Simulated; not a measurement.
A relaxation computed with an electronic-structure code, from input to last step.

```yaml
crystal:
  lattice:
    - [1.3763301066, 0.7946245575, 4.4171800792]
    - [-1.3763301066, 0.7946245575, 4.4171800792]
    - [0.0, -1.589249115, 4.4171800792]
  atoms:
    - { symbol: Ni, position: [0.0, 0.0, 0.0] }
    - { symbol: O, position: [0.5959982453, 0.5959982453, 0.5959982453] }
    - { symbol: O, position: [0.4040017547, 0.4040017547, 0.4040017547] }
basis:
  ecutwfc: 420
kpoints:
  mp_grid: { grid: [12, 12, 12] }
hamiltonian:
  xc: pbe
  dispersion: d3bj
scf:
  occupations: { method: gaussian, width: 0.02 }
output:
  forces: true
  stress: true
  eigenvalues: true
relax:
  adjacent_minimum: "off"
  f_tol: 0.01
  max_steps: 30
  cell: { stress_tol: 0.1, fix: [volume] }
```

```bash
dft run input.yaml --threads 1 --pin off --max-ram 2560MiB --backend cpu --events-out ev --progress --plain --runs-dir out
```

The calculation used DFT PBE+D3(BJ), scalar-relativistic, plane waves, PAW.

The volume is held at 0.88 times that of the relaxed cell.

Of 5 frames 4 are shown, positions in Å and forces in eV/Å; the SCF threshold varies from step to step. Steps run on the plane waves of an earlier cell, with a Pulay correction in the pressure. The basis is chosen afresh for the last frame, the zero of the energies, and at times for earlier ones too; energy and pressure step there, also at an unchanged geometry. Spin polarisation was left out; whether the Ni atoms would carry moments isn't shown by this run.

```xyz
3
Lattice="1.3763 0.7946 4.4172 -1.3763 0.7946 4.4172 0.0000 -1.5892 4.4172" Properties=species:S:1:pos:R:3:forces:R:3 pbc="T T T" step=1 free_energy_over_end_meV_per_atom=4.22 pressure_GPa=13.35
Ni    0.0000    0.0000    0.0000    0.0000    0.0000    0.0000
O     0.0000    0.0000    7.8979    0.0000    0.0000   -0.4536
O     0.0000    0.0000    5.3536    0.0000    0.0000    0.4536
3
Lattice="1.3808 0.7972 4.3885 -1.3808 0.7972 4.3885 0.0000 -1.5944 4.3885" Properties=species:S:1:pos:R:3:forces:R:3 pbc="T T T" step=2 free_energy_over_end_meV_per_atom=1.08 pressure_GPa=11.23
Ni    0.0000    0.0000    0.0000    0.0000    0.0000    0.0000
O     0.0000    0.0000    7.8360    0.0000    0.0000   -0.2389
O     0.0000    0.0000    5.3295    0.0000    0.0000    0.2389
3
Lattice="1.3842 0.7992 4.3670 -1.3842 0.7992 4.3670 0.0000 -1.5984 4.3670" Properties=species:S:1:pos:R:3:forces:R:3 pbc="T T T" step=3 free_energy_over_end_meV_per_atom=0.05 pressure_GPa=9.31
Ni    0.0000    0.0000    0.0000    0.0000    0.0000    0.0000
O     0.0000    0.0000    7.7869    0.0000    0.0000   -0.0224
O     0.0000    0.0000    5.3141    0.0000    0.0000    0.0224
3
Lattice="1.3839 0.7990 4.3687 -1.3839 0.7990 4.3687 0.0000 -1.5980 4.3687" Properties=species:S:1:pos:R:3:forces:R:3 pbc="T T T" step=5 free_energy_over_end_meV_per_atom=0.00 pressure_GPa=9.25
Ni    0.0000    0.0000    0.0000    0.0000    0.0000    0.0000
O     0.0000    0.0000    7.7892    0.0000    0.0000   -0.0056
O     0.0000    0.0000    5.3169    0.0000    0.0000    0.0056
```

It took 76 s on 1 thread of Intel(R) Xeon(R) Processor @ 2.50GHz (Skylake/Cascade Lake) (shared host), peak memory 0.41 GiB.